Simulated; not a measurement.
AlIr: energy from the work of forces and stress

```xyz
2
Lattice="2.9946 0.0000 0.0000 0.0000 2.9946 0.0000 0.0000 0.0000 2.9946" Properties=species:S:1:pos:R:3 pbc="T T T"
Al    0.0000    0.0000    0.0000
Ir    1.4973    1.4973    1.4973
```

Theory: DFT PBE, scalar-relativistic, plane waves, PAW.

Plane waves to 420 eV, a k mesh through Γ of 14×14×14 on the computed 2-atom cell and Gaussian smearing (0.10 eV); no spin polarisation.

At the start the stress (GPa, compression positive, xx yy zz yz xz xy) is 5.08 5.08 5.08 0.00 0.00 0.00 and all forces are under 0.005 eV/Å. Each variant moves atoms by u and then strains the cell by ε, so an atom ends at (r + u)(1 + ε); shears are tensor components, each standing twice in ε. The starting volume is 26.85 Å³.

Variant 1: strain (xx yy zz yz xz xy, %) 1.67 1.67 1.67 0.00 0.00 0.00. There the stress is -6.17 -6.17 -6.17 0.00 0.00 0.00 GPa.

Variant 2: strain (xx yy zz yz xz xy, %) 3.86 3.86 3.86 0.00 0.00 0.00. There the stress is -17.14 -17.14 -17.14 0.00 0.00 0.00 GPa.

Variant 3: strain (xx yy zz yz xz xy, %) 3.13 3.13 3.13 0.00 0.00 0.00. There the stress is -13.91 -13.91 -13.91 0.00 0.00 0.00 GPa.

Variant 4: strain (xx yy zz yz xz xy, %) 1.76 1.76 1.76 0.00 0.00 0.00. There the stress is -6.67 -6.67 -6.67 0.00 0.00 0.00 GPa.

Task: Estimate each change of free energy from forces and stresses by the trapezoid rule along the path (r + tu)(1 + tε), t from 0 to 1, and compare with the computed change.

Result: The derivative of the energy along the path is −F·u(1 + tε) for the atoms and −V σ(1 + tε)⁻¹ : ε for the cell, with F, σ and V taken at t (σ positive in compression; 1 eV/Å³ = 160.2 GPa). Averaging t = 0 and t = 1 gives, in meV per atom:
```json
{"variant": "1", "work on atoms": "0.0", "work on cell": "2.7", "sum": "2.7", "computed": "3.4"}
{"variant": "2", "work on atoms": "0.0", "work on cell": "65.0", "sum": "65.0", "computed": "73.1"}
{"variant": "3", "work on atoms": "0.0", "work on cell": "38.2", "sum": "38.2", "computed": "42.7"}
{"variant": "4", "work on atoms": "0.0", "work on cell": "4.0", "sum": "4.0", "computed": "4.9"}
```

The rule is exact for a quadratic energy surface and overshoots a term ct³ by c/2, so the difference between the last two columns measures the net anharmonic part along the path (terms of opposite sign can cancel, and the finite basis adds a little): 10 to 21 % here.

Spin–orbit coupling is left out, which can shift energies with elements as heavy as these.

Run times: 5 timed runs behind this (PBE single point; inputs of 2 atoms) took 3.1 to 4.2 s of wall time each (median 3.7 s), on one thread (processor not recorded). The program was a development build.
